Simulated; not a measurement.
# TaS2: stress in a strained cell

Aim: deform TaS2 (equal xx and yy strain of +3 %) and compute stress, forces and field gradients with LAPW, PAW and all-electron datasets made for the crystal.

Computed with an electronic-structure code (DFT PBEsol, scalar-relativistic, unless a step's input says otherwise).

### Step 1. The system as given

It takes space group P6_3/mmc (No. 194, hexagonal). Conventional cell: a = 3.314 Å, b = 3.314 Å, c = 12.097 Å, α = 90.00°, β = 90.00°, γ = 120.00°. Around Ta (site symmetry -6m2) lie 6 S at 2.47 Å. S (site symmetry 3m) is surrounded by 3 Ta at 2.47 Å.

As a file:

```cif
data_structure
_symmetry_space_group_name_H-M 'P6_3/mmc'
_symmetry_Int_Tables_number 194
_cell_length_a 3.3140
_cell_length_b 3.3140
_cell_length_c 12.0970
_cell_angle_alpha 90.000
_cell_angle_beta 90.000
_cell_angle_gamma 120.000
_cell_volume 115.06
loop_
_atom_site_label
_atom_site_type_symbol
_atom_site_symmetry_multiplicity
_atom_site_Wyckoff_symbol
_atom_site_fract_x
_atom_site_fract_y
_atom_site_fract_z
_atom_site_occupancy
Ta1 Ta 2 b 0.00000 0.00000 0.25000 1
S1 S 4 f 0.33333 0.66667 0.12120 1
```

The file gives the conventional cell by its symmetry; the runs use the cell typed in the input.

Atoms are numbered in the order of the input: Ta1, Ta2, S3, S4, S5, S6.

### Step 2. After the deformation

Space group P6_3/mmc before, P6_3/mmc after.

### Step 3. Full-potential LAPW

Contents of input.yaml:

```yaml
crystal:
  lattice:
    - [3.4134208081, 0.0, 0.0]
    - [-1.7067104041, 2.9561091336, 0.0]
    - [0.0, 0.0, 12.097]
  atoms:
    - { symbol: Ta, position: [0.0, 0.0, 0.25] }
    - { symbol: Ta, position: [0.0, 0.0, 0.75] }
    - { symbol: S, position: [0.3333333333, 0.6666666667, 0.1212] }
    - { symbol: S, position: [0.6666666667, 0.3333333333, 0.6212] }
    - { symbol: S, position: [0.3333333333, 0.6666666667, 0.3788] }
    - { symbol: S, position: [0.6666666667, 0.3333333333, 0.8788] }
kpoints:
  mp_grid: { grid: [7, 7, 2] }
  band_path:
    path:
      - [0.0, 0.0, 0.0]
      - [0.5, 0.0, 0.0]
      - [0.3333333333, 0.3333333333, 0.0]
      - [0.0, 0.0, 0.0]
      - [0.0, 0.0, 0.5]
      - [0.5, 0.0, 0.5]
      - [0.3333333333, 0.3333333333, 0.5]
      - [0.0, 0.0, 0.5]
      - [0.5, 0.0, 0.5]
    npoints: 5
scf:
  occupations: { method: fermi_dirac, width: 0.01 }
hamiltonian:
  xc: pbesol
  pseudopotentials: { kind: all_electron, lapw: { basis_error: 0.0005 } }
output:
  forces: true
  stress: true
  eigenvalues: true
```

On the command line:

```
> dft run input.yaml --threads 2 --pin off --max-ram 8192MiB --backend cpu --events-out ev --progress --plain --runs-dir out
```

What it wrote (excerpt; [...] marks lines left out):

```text
LAPW: plane waves up to 8.580 Å⁻¹, error target 5.0e-4 eV per atom; small_component_spin mean_spin; S in spheres of 1.077 Å, 14 of its electrons in bands, Dirac shells []; Ta in spheres of 1.435 Å, 43 of its electrons in bands, Dirac shells []
[...]
Pseudopotentials: kind: all_electron
Pseudopotential: Ta, LAPW, valence charge 43, Koelling and Harmon's equation, gaussian nucleus
Pseudopotential: S, LAPW, valence charge 14, Koelling and Harmon's equation, gaussian nucleus
Functional definition: PBEsol
[...]
Crystal: 6 atoms, lattice volume = 122.064 Å³
Basis set: ecut = 280.50828810712045 eV, 1329 PW (Γ), exchange–correlation at level 2
Bands: 86, of which v1, the nominal top of the filled ones, is band 71 counted from 1 (70 counted from 0)
Symmetry: 24 space group operations
Space group: P63/mmc (ITA 194), of the structure as read, at distance tolerance 5.0e-5 Å
k-points: 16 of 98
[...]
SCF iter   1: F=—  HF=-892276.436744 eV  |F-HF|=—  |Δ(HF+E_count)|=         —  Δρ=4.13e-2  dr2=2.80e0  ethr=1.97e-3  ⟨swp⟩=2.0  Hψ=8808  notcnv=0
[...]
the basis was enlarged: its passes take 8.2 MiB over the memory plan, 2 of 2 planned eigensolver slots
[...]
SCF iter   9: F=-892275.254949 eV  HF=-892275.254949 eV  |F-HF|=6.52e-9  |Δ(HF+E_count)|=   3.06e-8  Δρ=2.86e-6  dr2=5.88e-9  ethr=1.12e-10  ⟨swp⟩=2.0  Hψ=3885  notcnv=0
[...]
NSCF: frozen V_eff on 41 k-points
SCF converged after 9 iterations
Free energy (F): -892275.254949 eV
[...]
E sigma→0 (E₀):  -892275.254267 eV
Entropy (-TS):   -0.001364 eV (-0.227 meV/atom)
Fermi energy:    11.205610 eV
[...]
--- Forces (eV/Å), atoms counted from 1 ---
  atom   1  Ta     0.00000000    -0.00000000     0.00000000
  atom   2  Ta    -0.00000000     0.00000000    -0.00000000
  atom   3  S      0.00000000     0.00000000     0.61058508
  atom   4  S      0.00000000    -0.00000000     0.61058508
  atom   5  S     -0.00000000     0.00000000    -0.61058508
  atom   6  S     -0.00000000    -0.00000000    -0.61058508
[...]
--- Stress (GPa, compression-positive) ---
       -9.980128      -0.000000      -0.000000
       -0.000000      -9.980128      -0.000000
       -0.000000      -0.000000      -4.845327
  P = ⅓ Tr σ = -8.2685 GPa (-82.685 kbar)
--- Band table (eV; the first three rows and the last of 16) ---
[...]
```

Wall time 63 s (2 threads of Arm Neoverse V1, shared host); peak memory 0.63 GiB.

This run gives: pressure -8.27 GPa; no gap; largest force 0.611 eV/Å.

### Step 4. PAW with frozen cores

input.yaml: that of step 3 with these lines changed.

```diff
@@ -14,14 +14,2 @@
   mp_grid: { grid: [7, 7, 2] }
-  band_path:
-    path:
-      - [0.0, 0.0, 0.0]
-      - [0.5, 0.0, 0.0]
-      - [0.3333333333, 0.3333333333, 0.0]
-      - [0.0, 0.0, 0.0]
-      - [0.0, 0.0, 0.5]
-      - [0.5, 0.0, 0.5]
-      - [0.3333333333, 0.3333333333, 0.5]
-      - [0.0, 0.0, 0.5]
-      - [0.5, 0.0, 0.5]
-    npoints: 5
 scf:
@@ -30,3 +18,3 @@
   xc: pbesol
-  pseudopotentials: { kind: all_electron, lapw: { basis_error: 0.0005 } }
+  pseudopotentials: { kind: paw }
 output:
@@ -35 +23,2 @@
   eigenvalues: true
+  efg: { contact_densities: true }
```

On the command line:

```
> dft run input.yaml --threads 2 --pin off --max-ram 8192MiB --backend cpu --events-out ev --progress --plain --runs-dir out
```

What it wrote:

```text
Ta: output.efg is read without spin–orbit coupling, which moves field gradients at and beside such atoms by some per cent and up to a factor of two; PAW files take it under magnetization.noncollinear and magnetization.spin_orbit
Engine: dft
Pseudopotentials: kind: paw
Pseudopotential: Ta, paw, valence charge 13, recommended cutoff 420 eV (normal)
Pseudopotential: S, paw, valence charge 6, recommended cutoff 420 eV (normal)
[... 1 set-up line as earlier in the session ...]
  exchange = pbesol_x
  correlation = pbesol_c
Crystal: 6 atoms, lattice volume = 122.064 Å³
Basis set: ecut = 420 eV, 2381 PW (Γ), exchange–correlation on 48×48×162 points (8 copies of the dense FFT grid, shifted against one another)
Bands: 31, of which v1, the nominal top of the filled ones, is band 25 counted from 1 (24 counted from 0)
[... 2 set-up lines as earlier in the session ...]
k-points: 16 of 98
Non-local potential: Ta, projectors of the file, l = 0: 3, l = 1: 2, l = 2: 2, l = 3: 1
Non-local potential: S, projectors of the file, l = 0: 2, l = 1: 2, l = 2: 2
PAW form: soft (Blöchl's): semilocal exchange-correlation on the pseudo side does not see the compensation charge
PAW frozen core: Ta, regenerated for the run's functional, and the local potential with it (the file was generated under x = pbe(κ = 0.804, μ = 0.2195149727645171), c = pbe(β = 0.06672455060314922))
PAW frozen core: S, regenerated for the run's functional, and the local potential with it (the file was generated under x = pbe(κ = 0.804, μ = 0.2195149727645171), c = pbe(β = 0.06672455060314922))
PAW one-centre angular grid: Ta, 590 points (default); XC on 64 Gauss nodes
PAW one-centre angular grid: S, 110 points (default); XC on 64 Gauss nodes
Initial density: superposition of atomic densities (neutral atoms: chi_scale 0, normalization atom), corrected by the library's trained network
Initial wavefunctions: pseudopotential atomic-orbital guess
Functional: x = pbesol(κ = 0.804, μ = 0.12345679012345678), c = pbesol(β = 0.046)
SCF iter   1: F=—  HF=-23159.019827 eV  |F-HF|=—  |Δ(HF+E_count)|=         —  Δρ=6.58e-3  dr2=1.01e-1  ethr=1.77e-3  ⟨swp⟩=6.2  Hψ=2260  notcnv=0
preconditioner: auto → LDOS  [insulator: Δε(μ)=0.055 eV  Ē_g=7.826 eV  σ=0.010 eV  W_gap=0.54  n_scr=26 (ndim 8)  ℏωp=19.6 eV  f_vac=0.011  D(μ)=3.56/eV (n_scr^D=26)  ε∞_Penn≈7.3  β→1.0]
SCF iter   2: F=—  HF=-23159.013146 eV  |F-HF|=—  |Δ(HF+E_count)|=   6.68e-3  Δρ=3.06e-3  dr2=1.50e-2  ethr=2.02e-4  ⟨swp⟩=2.8  Hψ=884  notcnv=0  defer=23
preconditioner: auto → Kerker (q_TF=auto, 2.351 Å⁻¹)  [metal: Δε(μ)=0.025 eV  Ē_g=7.900 eV  σ=0.010 eV  W_gap=0.46  n_scr=26 (ndim 8)  ℏωp=19.6 eV  f_vac=0.010  D(μ)=4.19/eV (n_scr^D=38)  β→0.5]
SCF iter   3: F=—  HF=-23159.010285 eV  |F-HF|=—  |Δ(HF+E_count)|=   2.86e-3  Δρ=1.02e-3  dr2=6.02e-4  ethr=3.01e-5  ⟨swp⟩=2.1  Hψ=752  notcnv=0  defer=23
SCF iter   4: F=—  HF=-23159.010495 eV  |F-HF|=—  |Δ(HF+E_count)|=   2.10e-4  Δρ=1.21e-4  dr2=2.91e-5  ethr=1.20e-6  ⟨swp⟩=2.2  Hψ=722  notcnv=0  defer=23
SCF iter   5: F=—  HF=-23159.010450 eV  |F-HF|=—  |Δ(HF+E_count)|=   4.49e-5  Δρ=5.08e-5  dr2=1.15e-5  ethr=5.82e-8  ⟨swp⟩=2.0  Hψ=742  notcnv=0  defer=23
SCF iter   6: F=—  HF=-23159.010450 eV  |F-HF|=—  |Δ(HF+E_count)|=   5.61e-7  Δρ=2.02e-5  dr2=1.39e-6  ethr=2.30e-8  ⟨swp⟩=2.1  Hψ=592  notcnv=0  defer=23
SCF iter   7: F=—  HF=-23159.010450 eV  |F-HF|=—  |Δ(HF+E_count)|=   1.51e-7  Δρ=4.92e-6  dr2=1.03e-7  ethr=2.77e-9  ⟨swp⟩=2.0  Hψ=666  notcnv=0  defer=23
SCF iter   8: F=-23159.010450 eV  HF=-23159.010450 eV  |F-HF|=7.42e-10  |Δ(HF+E_count)|=   6.60e-9  Δρ=1.25e-6  dr2=2.53e-9  ethr=2.00e-10  ⟨swp⟩=9.2  Hψ=1908  notcnv=0
SCF 1 converged in 8 iterations: F = -23159.010450 eV  dr2 = 2.53e-9
SCF converged after 8 iterations
Free energy (F): -23159.010450 eV
Harris-Foulkes:  -23159.010450 eV  (|F-HF|=7.42e-10)
Internal energy: -23159.009109 eV  (E = F + TS)
E sigma→0 (E₀):  -23159.009780 eV
Entropy (-TS):   -0.001341 eV (-0.223 meV/atom)
Fermi energy:    8.824530 eV
--- Per-component energies (eV) ---
  E_band       = -418.900893
  E_kinetic    = 1151.291364
  E_local      = -2853.748888  (includes V_loc(G=0)·N_el)
  E_nonlocal   = 146.992556
  E_hartree    = 1069.939915
  E_xc         = -815.940601
  E_vxc        = -753.814677  (∫ρ·V_xc dr)
  E_paw        = -18880.832965  (= ΣΔE_a)
  E_vpaw       = -249.501344  (= ΣTr[D̂ρ^β])
  E_aug_tail   = 0.000295  (compensation charges beyond the density's cutoff)
  E_ewald      = -2977.385875
  E_core_change = 0.675090  (= ΣΔE_core)
  E_smearing   = -0.001341  (= −TS)
  E_closure    = -0.000000  (closes the sum)
  Σ components = -23159.010450   (vs F -23159.010450, Δ=0.00e0)
--- Forces (eV/Å), atoms counted from 1 ---
  atom   1  Ta    -0.00000000     0.00000000     0.00000000
  atom   2  Ta     0.00000000     0.00000000    -0.00000000
  atom   3  S      0.00000000    -0.00000000     0.61600873
  atom   4  S      0.00000000     0.00000000     0.61600873
  atom   5  S      0.00000000    -0.00000000    -0.61600873
  atom   6  S     -0.00000000     0.00000000    -0.61600873
  max |Σ_I F_I| component: 4.63e-18 eV/Å
--- Stress (GPa, compression-positive) ---
      -10.050872      -0.000000       0.000000
       -0.000000     -10.050872      -0.000000
        0.000000      -0.000000      -4.901799
  P = ⅓ Tr σ = -8.3345 GPa (-83.345 kbar)
--- PAW observables at the nuclei: V_zz in 10²¹ V/m², potentials from the cell's mean, atoms counted from 1 ---
  atom   1  Ta V_zz =   -15.850985   η = 0.0000   by run symmetry: allowed
            electrostatic potential = -14486.847405 V   contact ρ = 8144141.141023 e/Å³
  atom   2  Ta V_zz =   -15.850985   η = 0.0000   by run symmetry: allowed
            electrostatic potential = -14486.847405 V   contact ρ = 8144141.141023 e/Å³
  atom   3  S  V_zz =    -4.095797   η = 0.0000   by run symmetry: allowed
            electrostatic potential = -1636.359072 V   contact ρ = 19702.757476 e/Å³
  atom   4  S  V_zz =    -4.095797   η = 0.0000   by run symmetry: allowed
            electrostatic potential = -1636.359072 V   contact ρ = 19702.757476 e/Å³
  atom   5  S  V_zz =    -4.095797   η = 0.0000   by run symmetry: allowed
            electrostatic potential = -1636.359072 V   contact ρ = 19702.757476 e/Å³
  atom   6  S  V_zz =    -4.095797   η = 0.0000   by run symmetry: allowed
            electrostatic potential = -1636.359072 V   contact ρ = 19702.757476 e/Å³
--- Band table (eV; the first three rows and the last of 16) ---
  k-point 0: bands = ["-59.2792", "-59.2792", "-25.7471", "-25.7469", "-25.6735", "-25.6735", "-25.6735", "-25.6735", "-5.1114", "-4.8393", "-3.7236", "-3.2348", "2.8626", "4.0702", "6.3075", "6.3075", "6.3522", "6.3522", "6.4558", "7.3983", "7.3983", "7.4384", "7.4384", "8.7905", "9.6105", "10.4544", "11.7548", "11.7548", "11.9406", "11.9406", "11.9758"]
  k-point 1: bands = ["-59.2792", "-59.2792", "-25.7470", "-25.7470", "-25.6735", "-25.6735", "-25.6735", "-25.6735", "-4.9943", "-4.9943", "-3.4646", "-3.4646", "3.3661", "3.3661", "6.3293", "6.3293", "6.3293", "6.3293", "7.4190", "7.4190", "7.4190", "7.4190", "7.5233", "7.5233", "10.2298", "10.2298", "11.8093", "11.8093", "11.8093", "11.8093", "12.0565"]
  k-point 2: bands = ["-59.2774", "-59.2774", "-25.7389", "-25.7388", "-25.7178", "-25.7178", "-25.6838", "-25.6838", "-4.8591", "-4.5931", "-3.6272", "-3.1803", "3.1787", "4.3586", "5.5643", "5.6462", "5.9851", "6.5156", "6.5857", "6.7981", "6.9942", "7.0915", "7.4220", "8.6463", "9.3854", "9.7582", "11.5894", "11.7327", "11.7966", "11.9733", "12.0249"]
  k-point 15: bands = ["-59.2688", "-59.2688", "-25.8615", "-25.8615", "-25.7963", "-25.7963", "-25.6999", "-25.6999", "-3.3127", "-3.3127", "-2.9565", "-2.9565", "3.9961", "3.9961", "4.1416", "4.1416", "5.1855", "5.1855", "5.5596", "5.5596", "6.1163", "6.1163", "7.2834", "7.2834", "9.2140", "9.2140", "11.2602", "11.2602", "12.6258", "12.6258", "13.3991"]
```

Run time: 3.4 s. Hardware: 2 threads of Arm Neoverse V1, shared host; peak memory 0.45 GiB.

In short: pressure -8.33 GPa; no gap; largest force 0.616 eV/Å; Vzz Ta1 -15.85 (η = 0.00), S3 -4.10 (η = 0.00) (10²¹ V/m²).

(Part 1 of 2 ends here.)
